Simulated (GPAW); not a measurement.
Set up this calculation in GPAW 26.7.0, as an ASE script.

| Quantity | Value |
| --- | --- |
| Task | equation of state |
| Functional | revTPSS |
| Potentials or basis | GPAW PAW data sets (gpaw-data 1.2.1) |
| Cutoff | 800 eV |
| Basis | pw |
| k mesh | 10 × 10 × 10 |
| Occupations | fermi-dirac, width 0.05 eV |
| Spin | no spin polarisation |
| Eigensolver | davidson |
| Maxiter | 150 |
| Eos scales | [0.94, 0.96, 0.98, 1.0, 1.02, 1.04, 1.06] |

The structure of AlN lies in AlN.cif:

```cif
data_AlN
_cell_length_a 3.08863331
_cell_length_b 3.08863331
_cell_length_c 3.08863331
_cell_angle_alpha 60.00000000
_cell_angle_beta 60.00000000
_cell_angle_gamma 60.00000000
_space_group_name_H-M_alt 'P1'
_space_group_name_Hall 'P 1'
_space_group_IT_number 1
loop_
_space_group_symop_operation_xyz
'x,y,z'
loop_
_atom_site_label
_atom_site_type_symbol
_atom_site_symmetry_multiplicity
_atom_site_Wyckoff_symbol
_atom_site_fract_x
_atom_site_fract_y
_atom_site_fract_z
_atom_site_occupancy
Al1 Al 1 a 0.0000000000 0.0000000000 0.0000000000 1
N1 N 1 a 0.2500000000 0.2500000000 0.2500000000 1
```

Measurements of this composition are mostly on another form, of space group No. 186.

One way to write it, as run:

run.py

```python
from ase.eos import EquationOfState
from ase.io import Trajectory, read
from ase.units import GPa
from gpaw import GPAW, PW

atoms = read('AlN.cif')

traj = Trajectory('eos.traj', 'w')
volumes, energies = [], []
for x in [0.94, 0.96, 0.98, 1.0, 1.02, 1.04, 1.06]:
    a = atoms.copy()
    a.set_cell(atoms.cell * x**(1 / 3), scale_atoms=True)
    calc = GPAW(mode=PW(800),
                xc='MGGA_X_REVTPSS+MGGA_C_REVTPSS',
                kpts={'size': (10, 10, 10), 'gamma': True},
                occupations={'name': 'fermi-dirac', 'width': 0.05},
                nbands=11,
                convergence={'density': 1e-05, 'energy': 1e-05},
                eigensolver='davidson',
                maxiter=150,
                txt=f'eos-{x:.2f}.txt')
    a.calc = calc
    energies.append(a.get_potential_energy(force_consistent=True))
    volumes.append(a.get_volume())
    p = -a.get_stress()[:3].mean() / GPa
    calc.write(f'eos-{x:.2f}.gpw')
    traj.write(a)
    print(f'{x:.2f} {volumes[-1]:10.4f} A^3 {energies[-1]:14.6f} eV {p:9.3f} GPa', flush=True)

v0, e0, B = EquationOfState(volumes, energies, eos='birchmurnaghan').fit()
print(f'V0 = {v0:.4f} A^3, E0 = {e0:.6f} eV, B0 = {B / GPa:.2f} GPa')
```

Potentials or basis: GPAW PAW data sets (gpaw-data 1.2.1), pw.

Command:

```sh
$ OMP_NUM_THREADS=1 python run.py
```

It gave:

| Property | Result |
| --- | --- |
| Equilibrium volume | 10.66 Å³/atom (rough: see the caveat) |
| Bulk modulus | 196 GPa (rough) |

Caveat: the PAW data sets were made with another functional, which shifts forces and pressure a little.

It took 5.4 min on 1 thread of Arm Neoverse V2 (shared host), peak memory 0.51 GiB.
